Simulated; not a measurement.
ZnCdSeS (P3m1) from a database structure at its r2SCAN geometry, run at 3 levels of theory. No spin polarisation and no zero-point or thermal motion.

The LDA input:
```yaml
crystal:
  lattice:
    - [4.0429329451, 0.0, 0.0]
    - [-2.0214664726, 3.5012826363, 0.0]
    - [0.0, 0.0, 6.7730407276]
  atoms:
    - { symbol: Zn, position: [0.3333333333, 0.6666666667, 0.9904576829] }
    - { symbol: Cd, position: [0.0, 0.0, 0.5182794056] }
    - { symbol: Se, position: [0.3333333333, 0.6666666667, 0.3514585099] }
    - { symbol: S, position: [0.0, 0.0, 0.8918044017] }
kpoints:
  mp_grid: { grid: [12, 12, 4] }
  band_path:
    path:
      - [0.0, 0.0, 0.0]
      - [0.5, 0.0, 0.0]
      - [0.3333333333, 0.3333333333, 0.0]
      - [0.0, 0.0, 0.5]
      - [0.5, 0.0, 0.5]
      - [0.3333333333, 0.3333333333, 0.5]
    npoints: 1
hamiltonian:
  xc: lda
scf:
  occupations: { method: fixed }
  n_extra_bands: 5
output:
  forces: true
  stress: true
  eigenvalues: true
  write_density: true
  write_potential: true
  elf: true
  volumetric_format: npy
```

Main results, then, where recorded, the levels near the gap in eV from the Fermi energy (columns number the bands from 0), one row a point of the path (Γ, M, K, A, L, H):
```
Crystal: 4 atoms, lattice volume = 95.875 Å³
Symmetry: 6 space group operations
Space group: P3m1 (ITA 156)
```
```
Basis set: ecut = 420 eV, 1883 PW (Γ)
Bands: 32, of which v1, the nominal top of the filled ones, is band 27 counted from 1 (26 counted from 0)
k-points: 69 of 576 (time reversal used)
Free energy (F): -17619.278347 eV
Fermi energy:    6.803941 eV
--- Forces (eV/Å), atoms counted from 1 ---
  atom   1  Zn      0.00000      0.00000      0.00809
  atom   2  Cd      0.00000      0.00000    -0.05998
  atom   3  Se      0.00000      0.00000      0.12043
  atom   4  S       0.00000      0.00000    -0.06852
--- Stress (GPa, compression-positive) ---
       -3.461102       0.000000       0.000000
        0.000000      -3.461102       0.000000
        0.000000       0.000000      -3.716164
  P = ⅓ Tr σ = -3.5461 GPa (-35.461 kbar)
```
```tsv
band_24	band_25	band_26	band_27	band_28	band_29
-0.627	0.000	0.000	0.423	2.324	5.491
-2.534	-1.949	-0.844	2.646	3.275	4.325
-2.639	-2.337	-2.041	3.530	4.425	4.680
-1.343	-0.155	-0.155	1.756	2.842	4.793
-2.010	-1.840	-1.170	2.334	2.674	3.999
-2.598	-1.722	-1.563	3.332	3.477	4.887
```

With LDA the gap is 0.42 eV and direct, at Γ.

**Question.** In the first input these blocks are replaced (the band path and keys that only write files left aside):
```yaml
hamiltonian:
  xc: r2scan
```
What comes out?

**Answer.**
```
Basis set: ecut = 500 eV, 2467 PW (Γ)
Bands: 32, of which v1, the nominal top of the filled ones, is band 27 counted from 1 (26 counted from 0)
k-points: 69 of 576 (time reversal used)
Free energy (F): -17980.939585 eV
Fermi energy:    6.836556 eV
--- Forces (eV/Å), atoms counted from 1 ---
  atom   1  Zn      0.00000      0.00000    -0.00107
  atom   2  Cd      0.00000      0.00000    -0.00183
  atom   3  Se      0.00000      0.00000      0.00146
  atom   4  S       0.00000      0.00000      0.00138
--- Stress (GPa, compression-positive) ---
       -0.033830       0.000000       0.000000
        0.000000      -0.033830       0.000000
        0.000000       0.000000       0.023679
  P = ⅓ Tr σ = -0.0147 GPa (-0.147 kbar)
```
```tsv
band_24	band_25	band_26	band_27	band_28	band_29
-0.621	0.000	0.000	1.149	3.014	6.115
-2.580	-1.942	-0.849	3.226	3.904	4.810
-2.653	-2.341	-2.047	3.993	5.065	5.313
-1.381	-0.149	-0.149	2.428	3.543	5.405
-2.029	-1.845	-1.167	2.916	3.296	4.567
-2.587	-1.744	-1.586	3.982	4.111	5.380
```
The r2SCAN gap is direct at Γ: 1.15 eV. The mean stress is close to zero (-0.01 GPa).

**Question.** Another run on the same cell gave
```
Basis set: ecut = 420 eV, 1883 PW (Γ)
Bands: 32, of which v1, the nominal top of the filled ones, is band 27 counted from 1 (26 counted from 0)
k-points: 24 of 144 (time reversal used)
hybrid outer 1: dexx = +2.147e-2 eV, tail = 1.02e-4 eV
hybrid outer 2: dexx = +1.458e-6 eV, tail = 5.95e-8 eV, Δε = 3.13e-3 eV, ΔF = 1.07e-2 eV/Å
hybrid outer 3: dexx = +8.759e-10 eV, tail = 1.08e-9 eV, Δε = 1.44e-4 eV, ΔF = 1.95e-4 eV/Å
Free energy (F): -17953.214489 eV
Fermi energy:    6.531725 eV
--- Forces (eV/Å), atoms counted from 1 ---
  atom   1  Zn      0.00000      0.00000    -0.02262
  atom   2  Cd      0.00000      0.00000    -0.02666
  atom   3  Se      0.00000      0.00000      0.12148
  atom   4  S       0.00000      0.00000    -0.07220
--- Stress (GPa, compression-positive) ---
        0.696930       0.000000       0.000000
        0.000000       0.696930       0.000000
        0.000000       0.000000       0.589416
  P = ⅓ Tr σ = 0.6611 GPa (6.611 kbar)
```
```tsv
band_24	band_25	band_26	band_27	band_28	band_29
-0.670	0.000	0.000	1.661	3.571	6.749
-2.733	-2.053	-0.910	3.841	4.487	5.361
-2.843	-2.454	-2.194	4.542	5.810	6.039
-1.514	-0.152	-0.152	3.032	4.078	5.957
-2.150	-1.946	-1.239	3.493	3.842	5.184
-2.755	-1.856	-1.660	4.571	4.694	5.970
```
Which level of theory and mesh gave it?

**Answer.** It is HSE06, judged by the exchange loop and the size of the gap (a near hybrid could fit too), on 6×6×4; the blocks that differ from the first input, but for the band path:
```yaml
kpoints:
  mp_grid: { grid: [6, 6, 4] }
hamiltonian:
  xc: hse06
```
The HSE06 gap is direct at Γ: 1.66 eV. The mean pressure at these positions is +0.7 GPa, compression counted positive. (The program warns that its thresholds are loose for a hybrid's stress.)

The hybrids run on coarser meshes, which limits their stresses and small splittings of levels.

Totals of different functionals can't be compared.

Spin-orbit coupling is left out.

The meshes of the hybrids are coarse, so their gaps aren't converged to the digits shown.

Timing: 6 timed runs behind this (inputs of 4 atoms) took 14 s to 3.8 min of wall time each (median 25 s), on 2 threads of Arm Neoverse V1. Of these: LDA single point, 14 s; r2SCAN single point, 32 s; r2SCAN relaxation, 60 s; HSE06 single point, 3.8 min. Launch command: `dft run input.yaml --threads 2 --pin off --max-ram 2211MiB --backend cpu --events-out ev --progress --plain --runs-dir out`. Each time covers all that its run computed. The hosts were shared with other jobs. The program was a development build.
